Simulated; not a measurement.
# Li$_{2}$O: a vibration from a frozen displacement

Computed with DFT r2SCAN, scalar-relativistic, plane waves, PAW. The runs took a 500 eV cutoff, a Γ-centred 8×8×8 mesh and Gaussian smearing (0.05 eV). No spin polarisation. Energies are free energies at this smearing, counted from the undisturbed cell; pressure is positive in compression.

Zero of the scan (as given, not relaxed at this level; it stands at -2.5 GPa):

```
Li O
1.0
     0.00000    2.30950    2.30950
     2.30950    0.00000    2.30950
     2.30950    2.30950    0.00000
Li O
2 1
Cartesian
  1.1547 1.1547 1.1547
  3.4642 3.4642 3.4642
  0.0000 0.0000 0.0000
```

Every O atom is moved by x along the Cartesian unit vector (0.000, 0.000, 1.000); the cell and all other atoms stay fixed. The cell's volume is 24.64 Å³; the moved atoms weigh 15.999 u together and the others 13.880 u. Some rows repeat others by symmetry and weren't run.

| x (Å) | ΔE (meV/cell) | total force on the moved atoms along the move (eV/Å) | pressure (GPa) |
| --- | --- | --- | --- |
| -0.3000 | 227.00 | 1.4778 | 2.1383 |
| -0.2625 | 174.74 | 1.3083 | 1.0855 |
| -0.2250 | 128.95 | 1.1322 | 0.1588 |
| -0.1875 | 89.88 | 0.9508 | -0.6355 |
| -0.1500 | 57.69 | 0.7655 | -1.2923 |
| -0.1125 | 32.51 | 0.5766 | -1.8073 |
| -0.0750 | 14.47 | 0.3852 | -2.1773 |
| -0.0375 | 3.63 | 0.1932 | -2.4001 |
| 0.0000 | 0.00 | 0.0000 | -2.4746 |
| 0.0375 | 3.63 | -0.1932 | -2.4001 |
| 0.0750 | 14.47 | -0.3852 | -2.1773 |
| 0.1125 | 32.51 | -0.5766 | -1.8073 |
| 0.1500 | 57.69 | -0.7655 | -1.2923 |
| 0.1875 | 89.88 | -0.9508 | -0.6355 |
| 0.2250 | 128.95 | -1.1322 | 0.1588 |
| 0.2625 | 174.74 | -1.3083 | 1.0855 |
| 0.3000 | 227.00 | -1.4778 | 2.1383 |

Problem. What frequency belongs to this motion?

Solution. The force constant is k = −dF/dx = 5.152 eV/Å², from the parabola through x = -0.0375, 0 and 0.0375. In every cell the moved atoms swing against the rest, so the mass is μ = m₁m₂/(m₁ + m₂) = 7.432 u, and ν̃ = 521.5 cm⁻¹ × √(|k|/μ) = 434 cm⁻¹, at this cell's pressure of -2.5 GPa. To first order in x, and within 1 %, the force on every atom lies along the move and, within each of the two groups, in proportion to the atom's mass, so this is itself a mode at the zone centre of this cell, taken without macroscopic field (the transverse frequency in a polar insulator).

Problem. How far does the harmonic law reach?

Solution. At x = -0.300 Å, kx²/2 = 231.84 meV against the computed 227.00 meV (-2.1 %): the well is still close to harmonic there.

Problem. The pressure changes with x². What does that say about the frequency under compression?

Solution. With E = k(V)x²/2, k ∝ V^(−2γ) and x scaling with the cell as V^(1/3), P − P0 = −∂E/∂V = (2γ − 2/3) ΔE/V. At x = 0.0750 Å, V(P − P0) = 24.64 × 0.29736 / 160.2 eV = 45.72 meV and ΔE = 14.47 meV, so γ = 1/3 + V(P − P0)/(2ΔE) = 1.91. This is the Grüneisen parameter of the motion under uniform scaling of the cell: shrinking the cell evenly by 1 % in volume raises the frequency by about 1.91 %.

Cost: 9 of the runs behind this (r2SCAN single point; inputs of 3 atoms) took 1.5 to 3.1 s of wall time each (median 3.1 s), on one thread of Arm Neoverse V1. Launch command: `dft run input.yaml --threads 1 --pin off --max-ram 2560MiB --backend cpu --events-out ev --progress --plain --runs-dir out`. The hosts were shared with other jobs. The program was a development build.
